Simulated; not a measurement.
**ZrOs: properties at the relaxed cell**

One table from this session's results is given with a row withheld; the runs are named, their logs left out.

Program: an electronic-structure code. Level of theory: DFT PBE, scalar-relativistic, plane waves, PAW. These are calculated values, not measurements.

1 further run of the same task is left out (set aside as unsound or not needed).

## The starting structure

Symmetry: Pm-3m, No. 221, cubic system. The conventional cell has a = 3.282 Å, b = 3.282 Å, c = 3.282 Å, α = 90.00°, β = 90.00°, γ = 90.00°. Around Zr (site symmetry m-3m) lie 8 Os at 2.84 Å. Around Os (site symmetry m-3m) lie 8 Zr at 2.84 Å.

Coordinates:

```cif
data_structure
_symmetry_space_group_name_H-M 'Pm-3m'
_symmetry_Int_Tables_number 221
_cell_length_a 3.2822
_cell_length_b 3.2822
_cell_length_c 3.2822
_cell_angle_alpha 90.000
_cell_angle_beta 90.000
_cell_angle_gamma 90.000
_cell_volume 35.36
loop_
_atom_site_label
_atom_site_type_symbol
_atom_site_symmetry_multiplicity
_atom_site_Wyckoff_symbol
_atom_site_fract_x
_atom_site_fract_y
_atom_site_fract_z
_atom_site_occupancy
Zr1 Zr 1 b 0.50000 0.50000 0.50000 1
Os1 Os 1 a 0.00000 0.00000 0.00000 1
```

This cell was relaxed beforehand with the same method: volume 17.68 Å³/atom, gap on the mesh none (metal).

Set-up of the first run:

The input, input.yaml:

```yaml
crystal:
  lattice:
    - [3.2822303335, 0.0, 0.0]
    - [0.0, 3.2822303335, 0.0]
    - [0.0, 0.0, 3.2822303335]
  atoms:
    - { symbol: Zr, position: [0.5, 0.5, 0.5] }
    - { symbol: Os, position: [0.0, 0.0, 0.0] }
basis:
  ecutwfc: 420
kpoints:
  mp_grid: { grid: [14, 14, 14] }
  band_path:
    path:
      - [[0.0, 0.0, 0.0], [0.0, 0.5, 0.0], [0.5, 0.5, 0.0], [0.0, 0.0, 0.0], [0.5, 0.5, 0.5], [0.0, 0.5, 0.0]]
      - [[0.5, 0.5, 0.5], [0.5, 0.5, 0.0]]
    npoints: 14
hamiltonian:
  xc: pbe
scf:
  occupations: { method: gaussian, width: 0.1 }
  n_extra_bands: 6
output:
  forces: true
  stress: true
  eigenvalues: true
  populations: true
  dos: { projected: true, de: 0.02, nscf_kmesh: { grid: [21, 21, 21] } }
  bader: true
```

Started as:

```
$ dft run input.yaml --threads 1 --pin off --max-ram 2560MiB --backend cpu --events-out ev --progress --plain --runs-dir out
```

Among the steps run: Static run: bands, density of states and charges; Relaxing with PBEsol; The cell under LDA; The cell under PBE+D3(BJ).

One of the session's tables, all rows but one given; the rest of the session is left out.

It belongs to the step «One structure, several functionals». 

```
functional  a (Å)  b (Å)  c (Å)  volume (Å³/atom)
       PBE  3.282  3.282  3.282             17.68
    PBEsol      ?      ?      ?                 ?
       LDA  3.227  3.227  3.227             16.80
PBE+D3(BJ)  3.253  3.253  3.253             17.21
```

Q: Estimate the row for PBEsol from the others.

The run gave: a (Å): 3.247; b (Å): 3.247; c (Å): 3.247; volume (Å³/atom): 17.12. In the column «a (Å)» it lies between LDA (3.227) and PBE+D3(BJ) (3.253).

Caveats from the session: The projections leave out shells that the potentials don't hold, such as empty d states.

Wall-clock times with 2 atoms in the input, where recorded: PBE+D3(BJ) cell relaxation, 22 s; PBEsol cell relaxation, 25 s; LDA cell relaxation, 26 s; PBE single point with spin-orbit coupling, 41 s; PBE cell relaxation, 54 s; PBE single point, 57 s. They ran on one thread of Intel Xeon at 2.5 GHz (Skylake/Cascade Lake), where recorded. Each time covers all that its run computed. Some hosts were shared, so the times are rough. The program was a development build.
